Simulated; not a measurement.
**KCl: a single-point run**

The task is a single-point run on KCl. The structure is shown as the input types it.

Program: an electronic-structure code. Level of theory: DFT, LDA, PAW with the program's default frozen-core files, scalar-relativistic. These are calculated values, not measurements.

### 1 Starting point

Symmetry: Pm-3m, No. 221, cubic system. The conventional cell has a = 3.634 Å, b = 3.634 Å, c = 3.634 Å, α = 90.00°, β = 90.00°, γ = 90.00°. K (site symmetry m-3m) has 8 Cl at 3.15 Å as nearest neighbours. Cl (site symmetry m-3m) is surrounded by 8 K at 3.15 Å.

Structure file:

```cif
data_structure
_symmetry_space_group_name_H-M 'Pm-3m'
_symmetry_Int_Tables_number 221
_cell_length_a 3.6340
_cell_length_b 3.6340
_cell_length_c 3.6340
_cell_angle_alpha 90.000
_cell_angle_beta 90.000
_cell_angle_gamma 90.000
_cell_volume 47.99
loop_
_atom_site_label
_atom_site_type_symbol
_atom_site_symmetry_multiplicity
_atom_site_Wyckoff_symbol
_atom_site_fract_x
_atom_site_fract_y
_atom_site_fract_z
_atom_site_occupancy
K1 K 1 a 0.00000 0.00000 0.00000 1
Cl1 Cl 1 b 0.50000 0.50000 0.50000 1
```

### 2 Running it

The input, input.yaml:

```yaml
crystal:
  lattice:
    - [3.634, 0.0, 0.0]
    - [0.0, 3.634, 0.0]
    - [0.0, 0.0, 3.634]
  atoms:
    - { symbol: K, position: [0.0, 0.0, 0.0] }
    - { symbol: Cl, position: [0.5, 0.5, 0.5] }
kpoints:
  mp_grid: { grid: [1, 1, 1] }
  band_path:
    path:
      - [0.0, 0.0, 0.0]
      - [0.0, 0.5, 0.0]
      - [0.5, 0.5, 0.0]
      - [0.0, 0.0, 0.0]
      - [0.5, 0.5, 0.5]
      - [0.0, 0.5, 0.0]
      - [0.5, 0.5, 0.5]
      - [0.5, 0.5, 0.0]
    npoints: 5
scf:
  occupations: { method: fermi_dirac, width: 0.01 }
  max_iter: 60
hamiltonian:
  xc: lda
  pseudopotentials: { kind: paw }
output:
  forces: true
  stress: true
  eigenvalues: true
  efg: { contact_densities: true }
```

On the command line:

```bash
dft run input.yaml --threads 1 --pin off --max-ram 2048MiB --backend cpu --events-out ev --progress --plain --runs-dir out
```

Q: Will this input give a usable result? If not, why, and what should change?

The program finished normally. It gives a pressure of 29 GPa, which is large; a structure far from rest gives such values too, whatever the setting.

The suspect setting: kpoints.mp_grid.grid is [1, 1, 1]. One k-point can't sample the Brillouin zone of so small a cell.

Run again and compare: set kpoints.mp_grid.grid to [7, 7, 7].

Of two timed runs behind this (inputs of 2 atoms), the shorter took 2.5 s of wall time and the longer 4.3 s, on one thread of Arm Neoverse N1. The hosts were shared, so the times are rough. The program was a development build.
